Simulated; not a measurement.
# AlGaN₂: the gap under strain, fitted and tested

Plane-wave DFT, PBE, scalar-relativistic PAW potentials, cutoff 420 eV, no spin-orbit coupling; no spin polarisation. AlGaN₂ in space group P-4m2, a structure that wasn't matched to a measured phase. Strain along c alone; the other axes held, atoms relaxed (conventional cell); Kohn–Sham gaps sought over the whole zone.

```csv
strain (%),space group,gap (eV)
-6.0,P-4m2,3.152
-4.0,P-4m2,2.983
-2.0,P-4m2,2.814
+0.0,P-4m2,2.645
+2.0,P-4m2,2.476
+4.0,P-4m2,2.303
+6.0,P-4m2,?
```

Question: Fit the given gaps and predict the missing one.

Answer: Next to zero the slopes are -85 meV per % on the compressed side and -85 on the stretched side. No break shows at zero, so all given rows go into a parabola: E_g = 2.645 -0.0850 ε -0.00009 ε² eV (ε in %; scatter 1 meV). At +6.0 % this gives 2.132 eV; the run gave 2.128 eV, 4 meV away. The fit holds.

Cost: about 3.3 core-minutes for the runs cited, on Intel Xeon Processor @ 2.50GHz (Skylake/Cascade Lake) (shared hosts).